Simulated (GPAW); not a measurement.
# Ge (Fd-3m) in GPAW: equation of state with r2SCAN

Aim: the equation of state of Ge with r2SCAN.

All numbers are computed with GPAW 26.7.0; they aren't measurements. Logs are shortened: lines on timing, memory, paths and dates and some standing lists are left out, and cuts for length are marked. The log counts tension as positive stress, the text compression.

## Step 1: The structure

Symmetry: Fd-3m, No. 227, cubic system. The conventional cell has a = 5.658 Å, b = 5.658 Å, c = 5.658 Å, α = 90.00°, β = 90.00°, γ = 90.00°. Ge (site symmetry -43m) is surrounded by 4 Ge at 2.45 Å.

## Step 2: Equation of state, r2SCAN

run.py

```python
from ase import Atoms
from ase.eos import EquationOfState
from ase.io import Trajectory
from ase.units import GPa
from gpaw import GPAW, PW

atoms = Atoms(['Ge', 'Ge'],
              cell=[[0.0, 2.82891, 2.82891],
                    [2.82891, 0.0, 2.82891],
                    [2.82891, 2.82891, 0.0]],
              scaled_positions=[[0.75, 0.75, 0.75],
                                [0.5, 0.5, 0.5]],
              pbc=True)

traj = Trajectory('eos.traj', 'w')
volumes, energies = [], []
for x in [0.94, 0.96, 0.98, 1.0, 1.02, 1.04, 1.06]:
    a = atoms.copy()
    a.set_cell(atoms.cell * x**(1 / 3), scale_atoms=True)
    calc = GPAW(mode=PW(600),
                xc='MGGA_X_R2SCAN+MGGA_C_R2SCAN',
                kpts={'size': (8, 8, 8), 'gamma': True},
                occupations={'name': 'fermi-dirac', 'width': 0.05},
                nbands=11,
                convergence={'density': 1e-05, 'energy': 1e-05},
                maxiter=150,
                txt=f'eos-{x:.2f}.txt')
    a.calc = calc
    energies.append(a.get_potential_energy(force_consistent=True))
    volumes.append(a.get_volume())
    p = -a.get_stress()[:3].mean() / GPa
    calc.write(f'eos-{x:.2f}.gpw')
    traj.write(a)
    print(f'{x:.2f} {volumes[-1]:10.4f} A^3 {energies[-1]:14.6f} eV {p:9.3f} GPa', flush=True)

v0, e0, B = EquationOfState(volumes, energies, eos='birchmurnaghan').fit()
print(f'V0 = {v0:.4f} A^3, E0 = {e0:.6f} eV, B0 = {B / GPa:.2f} GPa')
```

Potentials or basis: GPAW PAW data sets (gpaw-data 1.2.1), pw.

Command:

```console
$ OMP_NUM_THREADS=1 python run.py
```

Output:

```text
__  _  _
 | _ |_)|_||  |
 |__||  | ||/\| - 26.7.0

Input parameters:
  mode=PW(ecut=600.0),
  convergence={'density': 1e-05, 'energy': 1e-05},
  kpts=MonkhorstPack(size=(8, 8, 8), gamma=True),
  maxiter=150,
  nbands=11,
  occupations=Occupations(name='fermi-dirac', width=0.05),
  xc=XC(name='MGGA_X_R2SCAN+MGGA_C_R2SCAN')

Diagonalizing LCAO Hamiltonian
Converting LCAO to pw mode

           Ge

       Ge

Atoms  # Å, Bohr magnetons
|   | symbol |        x |        y |        z |    initial magnetic moments |
|---|--------|----------|----------|----------|-----------------------------|
| 0 |     Ge | 4.156741 | 4.156741 | 4.156741 | ( 0.0000,  0.0000,  0.0000) |
| 1 |     Ge | 2.771161 | 2.771161 | 2.771161 | ( 0.0000,  0.0000,  0.0000) |

Unit cell  # Å
| periodic |        x |        y |        z |  lengths |    angles |
|----------|----------|----------|----------|----------|-----------|
|      yes | 0.000000 | 2.771161 | 2.771161 | 3.919013 | 60.000000 |
|      yes | 2.771161 | 0.000000 | 2.771161 | 3.919013 | 60.000000 |
|      yes | 2.771161 | 2.771161 | 0.000000 | 3.919013 | 60.000000 |

Number of symmetries: 24
Symmetry operations  # r_c * U_cc + t_c -> r_c
|    | kind |            matrix            |
|----|------|------------------------------|
|  0 |  E   |  1, 0, 0,  0, 1, 0,  0, 0, 1 |
|  1 |  σ   |  1, 0, 0,  0, 0, 1,  0, 1, 0 |
|  2 |  σ   |  1, 0,-1,  0, 1,-1,  0, 0,-1 |
|  3 |  C3  |  1, 0,-1,  0, 0,-1,  0, 1,-1 |
|  4 |  C3  |  1,-1, 0,  0,-1, 1,  0,-1, 0 |
|  5 |  σ   |  1,-1, 0,  0,-1, 0,  0,-1, 1 |
|  6 |  σ   |  0, 1, 0,  1, 0, 0,  0, 0, 1 |
|  7 |  C3  |  0, 1, 0,  0, 0, 1,  1, 0, 0 |
|  8 |  C2  |  0, 1,-1,  1, 0,-1,  0, 0,-1 |
|  9 |  S4  |  0, 1,-1,  0, 0,-1,  1, 0,-1 |
| 10 |  C3  |  0, 0, 1,  1, 0, 0,  0, 1, 0 |
| 11 |  σ   |  0, 0, 1,  0, 1, 0,  1, 0, 0 |
| 12 |  S4  |  0, 0,-1,  1, 0,-1,  0, 1,-1 |
| 13 |  C3  |  0, 0,-1,  0, 1,-1,  1, 0,-1 |
| 14 |  S4  |  0,-1, 1,  1,-1, 0,  0,-1, 0 |
| 15 |  C2  |  0,-1, 1,  0,-1, 0,  1,-1, 0 |
| 16 |  C3  |  0,-1, 0,  1,-1, 0,  0,-1, 1 |
| 17 |  S4  |  0,-1, 0,  0,-1, 1,  1,-1, 0 |
| 18 |  S4  | -1, 1, 0, -1, 0, 1, -1, 0, 0 |
| 19 |  C3  | -1, 1, 0, -1, 0, 0, -1, 0, 1 |
| 20 |  C3  | -1, 0, 1, -1, 1, 0, -1, 0, 0 |
| 21 |  S4  | -1, 0, 1, -1, 0, 0, -1, 1, 0 |
| 22 |  σ   | -1, 0, 0, -1, 1, 0, -1, 0, 1 |
| 23 |  C2  | -1, 0, 0, -1, 0, 1, -1, 1, 0 |

BZ-sampling:
  Number of BZ points: 512
  Number of IBZ points: 29

  Monkhorst-Pack size: [8, 8, 8]
  Monkhorst-Pack shift: [0.0625, 0.0625, 0.0625]

K-points  # in reciprocal-cell coordinates
|     |                                coordinates |     weight |
|-----|--------------------------------------------|------------|
|   0 | (  0.00000000,   0.00000000,   0.00000000) | 0.00195312 |
|   1 | (  0.12500000,   0.12500000,   0.00000000) | 0.01171875 |
|   2 | (  0.12500000,   0.12500000,   0.12500000) | 0.01562500 |
|   3 | (  0.25000000,   0.12500000,   0.12500000) | 0.02343750 |
|   4 | (  0.25000000,   0.25000000,   0.00000000) | 0.01171875 |
|   5 | (  0.25000000,   0.25000000,   0.12500000) | 0.04687500 |
|   6 | (  0.25000000,   0.25000000,   0.25000000) | 0.01562500 |
|   7 | (  0.37500000,   0.25000000,  -0.37500000) | 0.04687500 |
|   8 | (  0.37500000,   0.25000000,   0.12500000) | 0.04687500 |
|   9 | (  0.37500000,   0.25000000,   0.25000000) | 0.04687500 |
| ... |                                            |            |
|  28 | (  0.50000000,   0.50000000,   0.50000000) | 0.00781250 |

Plane wave coefficients: 1433
Cutoff: 600.0 eV

Spin-components: 1 (collinear spins)
Bands:           11
Projectors:      10
Spin-degeneracy: 2
Datatype:        complex128

Parallelization:
  kpt:    1
  domain: 1
  band:   1

Density:
  Valence electrons: 8.0
  Components: 1
  Grid points: [24 24 24]
  Charge: 0.0  # |e|

Potential:
  Grid points: [24 24 24]

species:
  Ge:
    name:    Germanium
    Z:       32.0
    valence: 4
    core:    28
    charge:  0.0  # [|e|]
    compensation charges:
      type: gauss
      rc: 0.32  # [Å]
      lmax: 2
    cutoffs:
      filter: 1.77  # [Å]
      core: 3.42  # [Å]
    projectors
    | kind |    occ | energy [eV] | rcut [Å] |
    |------|--------|-------------|----------|
    |   4s |  2.000 |     -11.726 |    1.005 |
    |   4p |  2.000 |      -3.896 |    1.005 |
    |    s |        |      15.485 |    1.005 |
    |    p |        |      23.315 |    1.005 |
    |    d |        |       0.000 |    1.005 |

    Using partial waves for Ge as LCAO basis

Reference energy: -114195.275705  # eV

eigensolver:
  PPCG
  Converge bands: occupied
  niter=2

density mixing:
  MSR1-Mixer
  Pratt-step length: 0.05
  Maximum mixing coefficient: 0.75
  Old densities: 10
  SVD Regularization: 0.005
  Good broyden scale: 1.0
  Trust region scale: 1.0
  Backstep threshold: 4.0
  History deletion threshold: 6.0
  Fourier metric: weight=20.0, sigma=0.015

occupation numbers:
  Fermi-Dirac:
    width: 0.0500  # eV

poisson solver:
  ecut: 4800.0  # eV

xc functional:
  name: MGGA_X_R2SCAN+MGGA_C_R2SCAN with 2 nearest neighbor stencil

convergence criteria:
- Maximum integral of absolute [dens]ity change: 1e-05 electrons / valence electron
- Maximum [total energy] change in last 3 cyles: 1e-05 eV / valence electron
- Maximum integral of absolute [eigenst]ate change: 4e-08 eV^2 / valence electron
maximum number of iterations: 150

SCF iterations
|iter     | |      energy | eigst |  dens |
|---------|-|-------------|-------|-------|
|iter:   1| |  -25.719586 | -0.40 |       |
|iter:   2| |  -24.874306 | -2.10 | -0.91 |
|iter:   3| |  -24.906651 | -1.73 | -0.91 |
|iter:   4| |  -24.914764 | -3.44 | -1.44 |
|iter:   5| |  -24.914915 | -3.93 | -2.36 |
|iter:   6| |  -24.914974 | -4.99 | -3.00 |
|iter:   7| |  -24.914975c| -6.57 | -3.84 |
|iter:   8| |  -24.914975c| -7.91c| -4.46 |
|iter:   9| |  -24.914975c| -8.51c| -5.04c|

Converged in 9 steps
Energy contributions relative to reference atoms: (reference = -114195.275705)

Energy contributions:
  Kinetic:          31.452823
  Coulomb:         -27.203287
  Zero:             -0.060664
  External:          0.000000
  Xc:              -29.103839
  Entropy:          -0.000017
  Spinorbit:         0.000000
  ----------------------------
  Free energy:     -24.914984
  Extrapolated:    -24.914975

dipole moment: (3.733825, 3.733825, 3.733825)  # |e|*Ang

Fermi level: 6.774
Eigenvalues  # (at kpt = [0.000, 0.000, 0.000])
| band index |      eig [eV] | occ [0-2] |
|------------|---------------|-----------|
|          0 |        -7.333 |     2.000 |
|          1 |         6.457 |     1.997 |
|          2 |         6.457 |     1.997 |
|          3 |         6.457 |     1.997 |
|          4 |         7.549 |     0.000 |
|          5 |         9.214 |     0.000 |
|          6 |         9.214 |     0.000 |
|          7 |         9.214 |     0.000 |
|          8 |        13.747 |     0.000 |
|          9 |        16.428 |     0.000 |
|         10 |        16.428 |     0.000 |

Gap: 0.691 eV
Transition (v -> c):
  (s=0, k=0, n=3, [0.00, 0.00, 0.00]) -> (s=0, k=28, n=4, [0.50, 0.50, 0.50])
Direct/indirect transitions are different
Direct gap: 1.092 eV
Transition at: (s=0, k=0, n=3, [0.00, 0.00, 0.00])

Stress tensor  # eV/Ang^3
|         x |         y |         z |
|-----------|-----------|-----------|
| -0.038696 |  0.000000 |  0.000000 |
|  0.000000 | -0.038696 |  0.000000 |
|  0.000000 |  0.000000 | -0.038696 |

# Writing to eos-0.94.gpw (mode='')
```

It took 3.8 min on 1 thread of Arm Neoverse V2, shared host; peak memory 0.43 GiB.

What came out:

```
Equilibrium volume : 22.88 Å³/atom (rough: see the caveat)
Bulk modulus       : 71 GPa (rough)
```

Energy against volume, from the lowest point:
```csv
volume (Å³/atom),energy (meV/atom)
21.281,28.50
21.733,13.78
22.186,4.50
22.639,0.09
23.092,0.00
23.545,3.67
23.997,10.60
```

Caveat: the PAW data sets were made with another functional, which shifts forces and pressure a little.
